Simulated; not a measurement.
The following input was run with an electronic-structure code.

```yaml
crystal:
  lattice:
    - [-2.8968115867, 2.8968115867, 5.0008506678]
    - [2.8968115867, -2.8968115867, 5.0008506678]
    - [2.8968115867, 2.8968115867, -5.0008506678]
  atoms:
    - { symbol: Zn, position: [0.0, 0.0, 0.0] }
    - { symbol: Zn, position: [0.75, 0.25, 0.5] }
    - { symbol: Cl, position: [0.375, 0.3379660761, 0.4629660761] }
    - { symbol: Cl, position: [0.6620339239, 0.125, 0.0370339239] }
    - { symbol: Cl, position: [0.875, 0.9120339239, 0.5370339239] }
    - { symbol: Cl, position: [0.0879660761, 0.625, -0.0370339239] }
basis:
  ecutwfc: 420
kpoints:
  mp_grid: { grid: [6, 6, 6] }
hamiltonian:
  xc: pbe
scf:
  occupations: { method: gaussian, width: 0.02 }
output:
  forces: true
  stress: true
  eigenvalues: true
  write_density: true
  write_potential: true
  elf: true
  volumetric_format: npy
relax:
  adjacent_minimum: "off"
  f_tol: 0.01
  max_steps: 30
  cell: { stress_tol: 0.1, fix: [volume] }
```

Command:
```bash
dft run input.yaml --threads 1 --pin off --max-ram 2560MiB --backend cpu --events-out ev --progress --plain --runs-dir out
```

Theory: DFT PBE, scalar-relativistic, plane waves, PAW.

Abridged output (final results; tables in files aren't shown):

```
SCF 4 converged in 6 iterations: F = -10963.000833 eV  dr2 = 4.62e-11
SCF converged after 6 iterations
Free energy (F): -10963.000833 eV
Harris-Foulkes:  -10963.000833 eV  (|F-HF|=1.09e-9)
Internal energy: -10963.000833 eV  (E = F + TS)
E sigma→0 (E₀):  -10963.000833 eV
Fermi energy:    2.471193 eV
--- Per-component energies (eV) ---
  E_band       = -213.477238
  E_kinetic    = 903.295530
  E_local      = -5982.046040  (includes V_loc(G=0)·N_el)
  E_nonlocal   = 1349.466830
  E_hartree    = 2447.846734
  E_xc         = -699.200012
  E_vxc        = -587.167098  (∫ρ·V_xc dr)
  E_paw        = -6299.708581  (= ΣΔE_a)
  E_vpaw       = -792.719839  (= ΣTr[D̂ρ^β])
  E_aug_tail   = -0.000375  (compensation charges beyond the density's cutoff)
  E_ewald      = -2682.654920
  E_smearing   =  0.000000  (= −TS)
--- Forces (eV/Å), atoms counted from 1 ---
  atom   1  Zn     0.00000000     0.00000000     0.00000000
  atom   2  Zn     0.00000000     0.00000000     0.00000000
  atom   3  Cl     0.00094739     0.00000000     0.00000000
  atom   4  Cl     0.00000000    -0.00094739     0.00000000
  atom   5  Cl    -0.00094739     0.00000000     0.00000000
  atom   6  Cl     0.00000000     0.00094739     0.00000000
--- Stress (GPa, compression-positive) ---
        0.278993       0.000000       0.000000
        0.000000       0.278993       0.000000
        0.000000       0.000000       0.330358
  P = ⅓ Tr σ = 0.2961 GPa (2.961 kbar)
--- Band table (eV; the first three rows and the last of 30) ---
  k-point 0: bands = ["-13.2862", "-12.7387", "-12.7387", "-12.6575", "-4.7232", "-4.5857", "-4.5857", "-4.4287", "-4.3350", "-4.2035", "-4.1395", "-4.1395", "-4.1340", "-4.0689", "-3.7007", "-1.9611", "-1.7814", "-1.7814", "-1.2737", "-1.1014", "-0.5435", "-0.4254", "-0.4254", "0.3283", "0.3283", "0.4255", "4.5169", "6.9639", "7.1459", "8.7418", "8.7418", "9.3619"]
  k-point 1: bands = ["-13.2346", "-12.7689", "-12.7524", "-12.6708", "-4.7139", "-4.5936", "-4.5868", "-4.4263", "-4.3249", "-4.2300", "-4.1848", "-4.1508", "-4.1104", "-4.0802", "-3.6207", "-2.4011", "-1.7260", "-1.4710", "-1.2091", "-1.0667", "-0.4475", "-0.3377", "-0.3038", "0.0711", "0.2772", "0.2971", "4.9357", "6.8768", "7.5049", "8.4508", "8.9790", "9.1345"]
  k-point 2: bands = ["-13.1035", "-12.8424", "-12.7744", "-12.7162", "-4.6878", "-4.6167", "-4.5743", "-4.4522", "-4.3044", "-4.2664", "-4.2157", "-4.1733", "-4.1198", "-4.0956", "-3.4494", "-2.8691", "-1.5612", "-1.3923", "-1.3169", "-0.6768", "-0.4355", "-0.1845", "-0.1179", "-0.0228", "0.0936", "0.1573", "5.5965", "6.4600", "8.0164", "8.1260", "9.2959", "9.3222"]
  k-point 29: bands = ["-12.9792", "-12.9792", "-12.7451", "-12.7451", "-4.6754", "-4.6754", "-4.5583", "-4.5583", "-4.3582", "-4.3582", "-4.2536", "-4.2536", "-4.1334", "-4.1334", "-2.7964", "-2.7964", "-1.2603", "-1.2603", "-0.7084", "-0.7084", "-0.4636", "-0.4636", "-0.4318", "-0.4318", "0.0337", "0.0337", "6.2372", "6.2372", "7.0335", "7.0335", "7.9989", "7.9989"]
--- Relaxed structure (3 steps of the walk, 3 accepted, 1 SCFs on fresh bases) ---
  F+E_penalty+E_count = -10963.00083339 eV   max|allowed force component| = 9.474e-4 eV/Å   (the final SCF, on the basis selected at the relaxed cell)
  cell:  # Å, volume = 167.8589 Å³
    - [-2.89290259, 2.89290259, 5.01437444]
    - [2.89290259, -2.89290259, 5.01437444]
    - [2.89290259, 2.89290259, -5.01437444]
  atoms:
    - { symbol: Zn, position: [0.0, 0.0, 0.0] }
    - { symbol: Zn, position: [0.75, 0.25000000, 0.5] }
    - { symbol: Cl, position: [0.375, 0.34429757, 0.46929757] }
    - { symbol: Cl, position: [0.65570242, 0.12500000, 0.03070242] }
    - { symbol: Cl, position: [0.87500000, 0.90570242, 0.53070242] }
    - { symbol: Cl, position: [0.09429757, 0.62500000, -0.03070242] }
```

The relaxation met its thresholds.

Timing: the PBE fixed-volume relaxation behind this (6 atoms in its input) needed 1.7 min of wall time on one thread (processor not recorded). The program was a development build.
